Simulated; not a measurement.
# BaO (Fm-3m): a series of runs

Runs on BaO. Level: PBEsol. Tasks: band structure.

Program: an electronic-structure code. These are calculated values, not measurements. Logs are shortened: lines on timing, memory, paths and dates and some standing lists are left out, and cuts for length are marked.

## Step 1: Starting point

The structure is cubic, space group Fm-3m (No. 225). Conventional cell: a = 5.500 Å, b = 5.500 Å, c = 5.500 Å, α = 90.00°, β = 90.00°, γ = 90.00°. Ba (site symmetry m-3m) is surrounded by 6 O at 2.75 Å. O (site symmetry m-3m) is surrounded by 6 Ba at 2.75 Å.

## Step 2: Band structure, PBEsol

The input, input.yaml:

```yaml
crystal:
  lattice:
    - [0.0, 2.75, 2.75]
    - [2.75, 0.0, 2.75]
    - [2.75, 2.75, 0.0]
  atoms:
    - { symbol: Ba, position: [0.0, 0.0, 0.0] }
    - { symbol: O, position: [0.5, 0.5, 0.5] }
kpoints:
  mp_grid: { grid: [6, 6, 6] }
  band_path:
    path:
      - [0.0, 0.0, 0.0]
      - [0.5, 0.0, 0.5]
      - [0.5, 0.25, 0.75]
      - [0.375, 0.375, 0.75]
      - [0.0, 0.0, 0.0]
      - [0.5, 0.5, 0.5]
      - [0.625, 0.25, 0.625]
      - [0.5, 0.25, 0.75]
    npoints: 12
scf:
  occupations: { method: fermi_dirac, width: 0.05 }
hamiltonian:
  xc: pbesol
  pseudopotentials: { kind: all_electron, lapw: { basis_error: 0.001 } }
output:
  forces: true
  stress: true
  eigenvalues: true
```

Potentials or basis: all-electron LAPW, scalar-relativistic.

Run with:

```console
$ dft run input.yaml --threads 1 --pin off --max-ram 3072MiB --backend cpu --events-out ev --progress --plain --runs-dir out
```

The program printed:

```text
Warning: RAYON_NUM_THREADS=1 ignored (pool sized by the plan → 1); use --threads N
LAPW: plane waves up to 7.204 Å⁻¹, error target 1.0e-3 eV per atom; small_component_spin mean_spin; O in spheres of 1.300 Å, 6 of its electrons in bands, Dirac shells []; Ba in spheres of 1.450 Å, 28 of its electrons in bands, Dirac shells [] (how accurate: hamiltonian.pseudopotentials.lapw.basis_error, Limitations)
Engine: dft, aarch64-unknown-linux-gnu
Pseudopotentials: kind: all_electron
Pseudopotential: Ba, LAPW, valence charge 28, lapw/all_electron/scalar/gaussian/Ba, Koelling and Harmon's equation, gaussian nucleus
Pseudopotential: O, LAPW, valence charge 6, lapw/all_electron/scalar/gaussian/O, Koelling and Harmon's equation, gaussian nucleus
Functional definition: PBEsol
  exchange = pbesol_x
  correlation = pbesol_c
Crystal: 2 atoms, lattice volume = 41.594 Å³
Basis set: ecut = 197.73279917447857 eV, 259 PW (Γ), exchange–correlation at level 2
Bands: 21, of which v1, the nominal top of the filled ones, is band 17 counted from 1 (16 counted from 0)
Symmetry: 48 space group operations
Space group: Fm-3m (ITA 225), of the structure as read, at distance tolerance 3.5e-5 Å
k-points: 16 of 216
Non-local potential: Ba, projectors of the file, none
Non-local potential: O, projectors of the file, none
Initial density: superposition of atomic densities (chi_scale 0.1, normalization cell, long waves kept (reshape's long-wave potential 0.00 eV rms))
Initial wavefunctions: plane waves of lowest kinetic energy (no species holds an atomic orbital)
Functional: x = pbesol(κ = 0.804, μ = 0.12345679012345678), c = pbesol(β = 0.046)
iter 1 solved again at ethr=8.35e-3 eV; its pass at ethr=1.00e-1 eV (dr2=2.84e0 eV) is discarded
SCF iter   1: F=—  HF=-223332.143525 eV  |F-HF|=—  |Δ(HF+E_count)|=         —  Δρ=6.22e-2  dr2=2.84e0  ethr=8.35e-3  ⟨swp⟩=2.0  Hψ=2281  notcnv=0
preconditioner: auto → none  [insulator: Δε(μ)=4.827 eV  Ē_g=16.601 eV  σ=0.050 eV  W_gap=1.00  n_scr=14 (ndim 8)  ℏωp=23.0 eV  f_vac=0.000  D(μ)=0.00/eV (n_scr^D=0)  ε∞_Penn≈2.9]
SCF iter   2: F=—  HF=-223331.961527 eV  |F-HF|=—  |Δ(HF+E_count)|=   1.82e-1  Δρ=4.90e-2  dr2=1.71e0  ethr=8.35e-3  ⟨swp⟩=3.0  Hψ=1184  notcnv=0
SCF iter   3: F=—  HF=-223329.849537 eV  |F-HF|=—  |Δ(HF+E_count)|=    2.11e0  Δρ=1.57e-2  dr2=1.79e-1  ethr=5.03e-3  ⟨swp⟩=3.1  Hψ=1188  notcnv=0
SCF iter   4: F=—  HF=-223329.942664 eV  |F-HF|=—  |Δ(HF+E_count)|=         —  Δρ=1.25e-2  dr2=1.15e-1  ethr=5.26e-4  ⟨swp⟩=3.0  Hψ=1217  notcnv=0
the basis was enlarged: its passes take 107.8 KiB over the memory plan, 1 of 1 planned eigensolver slots
SCF iter   5: F=—  HF=-223329.857251 eV  |F-HF|=—  |Δ(HF+E_count)|=   8.54e-2  Δρ=1.10e-2  dr2=9.21e-2  ethr=3.38e-4  ⟨swp⟩=2.4  Hψ=1110  notcnv=0
iter 6 solved again at ethr=2.02e-6 eV; its pass at ethr=2.71e-4 eV (dr2=6.87e-4 eV) is discarded
SCF iter   6: F=—  HF=-223329.811010 eV  |F-HF|=—  |Δ(HF+E_count)|=   4.62e-2  Δρ=9.45e-4  dr2=6.82e-4  ethr=2.02e-6  ⟨swp⟩=2.6  Hψ=1794  notcnv=0
SCF iter   7: F=—  HF=-223329.810596 eV  |F-HF|=—  |Δ(HF+E_count)|=   4.15e-4  Δρ=6.26e-5  dr2=2.71e-6  ethr=2.01e-6  ⟨swp⟩=2.9  Hψ=1095  notcnv=0
SCF iter   8: F=-223329.810599 eV  HF=-223329.810599 eV  |F-HF|=2.36e-7  |Δ(HF+E_count)|=   2.89e-6  Δρ=1.37e-5  dr2=7.01e-8  ethr=7.96e-9  ⟨swp⟩=3.0  Hψ=1122  notcnv=0
SCF 1 converged in 8 iterations: F = -223329.810599 eV  dr2 = 7.01e-8
NSCF: frozen V_eff on 85 k-points
SCF converged after 8 iterations
Free energy (F): -223329.810599 eV
Harris-Foulkes:  -223329.810599 eV  (|F-HF|=2.36e-7)
Internal energy: -223329.810599 eV  (E = F + TS)
E sigma→0 (E₀):  -223329.810599 eV
Fermi energy:    12.451957 eV
--- Per-component energies (eV) ---
  E_band       = -2073.812140
  E_kinetic    = 237805.340769
  E_xc         = -5533.508447
  E_electrostatic = -455601.642921  (all electrons and nuclei)
  E_smearing   = -0.000000  (= −TS)
  E_closure    = 0.000000  (closes the sum)
  E_atoms      = -223317.278020  (free atoms, spherical and without spin; not in F)
  Σ components = -223329.810599   (vs F -223329.810599, Δ=0.00e0)
  Basis errors (estimates in eV, not in F): energy 3.9e-4 per atom: plane waves 3.6e-4 (1.9e-4 summed), levels above the bands 1.2e-54, relativity 2.0e-8, radial functions 3.2e-5, core shells 7.5e-9; eigenvalues (radial functions only) 1.8e-5; not estimated: angular momenta, meshes, grids; target (lapw.basis_error) 1.0e-3; muffin-tin radii O 1.300 Å, Ba 1.450 Å
--- Forces (eV/Å), atoms counted from 1 ---
  atom   1  Ba    -0.00000000     0.00000000    -0.00000000
  atom   2  O      0.00000000    -0.00000000    -0.00000000
  max |Σ_I F_I| component: 3.73e-30 eV/Å
--- Stress (GPa, compression-positive) ---
       -0.413983       0.000000       0.000000
        0.000000      -0.413983      -0.000000
        0.000000      -0.000000      -0.413983
  P = ⅓ Tr σ = -0.4140 GPa (-4.140 kbar)
--- Band table (eV; the first three rows and the last of 16) ---
  k-point 0: bands = ["-223.4030", "-160.6210", "-160.6210", "-160.6210", "-69.5587", "-69.5587", "-69.5587", "-69.5476", "-69.5476", "-14.2418", "-3.4782", "1.3073", "1.3073", "1.3073", "10.9919", "10.9919", "10.9919", "15.0224", "16.1967", "16.1967", "16.1967"]
  k-point 1: bands = ["-223.4030", "-160.6210", "-160.6210", "-160.6210", "-69.5587", "-69.5587", "-69.5587", "-69.5476", "-69.5476", "-14.1727", "-3.6764", "1.2387", "1.2746", "1.2746", "10.4697", "10.6802", "10.6802", "15.7932", "16.2165", "16.6701", "16.6701"]
  k-point 2: bands = ["-223.4030", "-160.6210", "-160.6210", "-160.6210", "-69.5587", "-69.5586", "-69.5586", "-69.5476", "-69.5476", "-14.0285", "-4.0746", "1.1146", "1.2114", "1.2114", "9.7089", "10.1497", "10.1497", "16.0066", "17.8667", "17.8667", "18.2357"]
  k-point 15: bands = ["-223.4030", "-160.6210", "-160.6210", "-160.6210", "-69.5587", "-69.5586", "-69.5586", "-69.5476", "-69.5476", "-13.8729", "-3.8449", "-0.0896", "0.3962", "1.0884", "10.3301", "11.2161", "11.3822", "14.6427", "17.4884", "18.2920", "20.8095"]
```

Run time: 8.7 s. Hardware: 1 thread of Arm Neoverse V1, shared host; peak memory 0.23 GiB.

Results:

| Item | Value |
| --- | --- |
| Free energy | -223329.8106 eV |
| Pressure | -0.4 GPa |
| Band gap on the k mesh | 1.86 eV, direct |
| Band gap along the path | 1.86 eV, direct |

Levels at the corners of the path, in eV from the valence-band top:
```csv
point,band 13,band 14,band 15,band 16,band 17,band 18,band 19,band 20,band 21
Γ,-10.21,-10.21,-0.52,-0.52,-0.52,3.51,4.68,4.68,4.68
X,-10.85,-10.85,-0.26,-0.26,0.00,1.86,6.06,8.37,9.06
W,-11.37,-10.28,-1.47,-0.24,-0.24,4.44,4.44,6.96,9.35
K,-10.71,-10.67,-1.03,-0.84,-0.16,3.28,6.34,7.11,8.21
Γ,-10.21,-10.21,-0.52,-0.52,-0.52,3.51,4.68,4.68,4.68
L,-10.33,-10.33,-2.12,-1.60,-1.60,4.91,7.26,7.26,7.30
U,-10.71,-10.67,-1.03,-0.84,-0.16,3.28,6.34,7.11,8.21
W,-11.37,-10.28,-1.47,-0.24,-0.24,4.44,4.44,6.96,9.35
```

Caveat: spin-orbit coupling is left out, which moves the levels of the heavy elements. As with any semilocal functional, this PBEsol gap is likely too small.

## Step 3: Band structure, PBEsol, spin-orbit coupling, no magnetisation

Changes to input.yaml since step 2:

```diff
@@ -26,2 +26,5 @@
   pseudopotentials: { kind: all_electron, lapw: { basis_error: 0.001 } }
+magnetization:
+  noncollinear: true
+  spin_orbit: true
 output:
```

Potentials or basis: all-electron LAPW, relativistic spinors.

Run with:

```console
$ dft run input.yaml --threads 1 --pin off --max-ram 3072MiB --backend cpu --events-out ev --progress --plain --runs-dir out
```

It took 59 s on 1 thread of Arm Neoverse V1, shared host; peak memory 0.35 GiB.

It converged, with:

```
Free energy             : -223432.4292 eV
Pressure                : -0.4 GPa
Band gap on the k mesh  : 1.81 eV, direct
Band gap along the path : 1.81 eV, direct
```

Levels at the corners of the path, in eV from the valence-band top:
| point | band 31 | band 32 | band 33 | band 34 | band 35 | band 36 | band 37 | band 38 |
| --- | --- | --- | --- | --- | --- | --- | --- | --- |
| Γ | -0.53 | -0.53 | -0.53 | -0.53 | 3.46 | 3.46 | 4.61 | 4.61 |
| X | -0.22 | -0.22 | 0.00 | 0.00 | 1.81 | 1.81 | 6.02 | 6.02 |
| W | -0.39 | -0.39 | -0.18 | -0.18 | 4.39 | 4.39 | 4.40 | 4.40 |
| K | -0.88 | -0.88 | -0.20 | -0.20 | 3.24 | 3.24 | 6.29 | 6.29 |
| Γ | -0.53 | -0.53 | -0.53 | -0.53 | 3.46 | 3.46 | 4.61 | 4.61 |
| L | -1.65 | -1.65 | -1.64 | -1.64 | 4.87 | 4.87 | 7.16 | 7.16 |
| U | -0.88 | -0.88 | -0.20 | -0.20 | 3.24 | 3.24 | 6.29 | 6.29 |
| W | -0.39 | -0.39 | -0.18 | -0.18 | 4.39 | 4.39 | 4.40 | 4.40 |
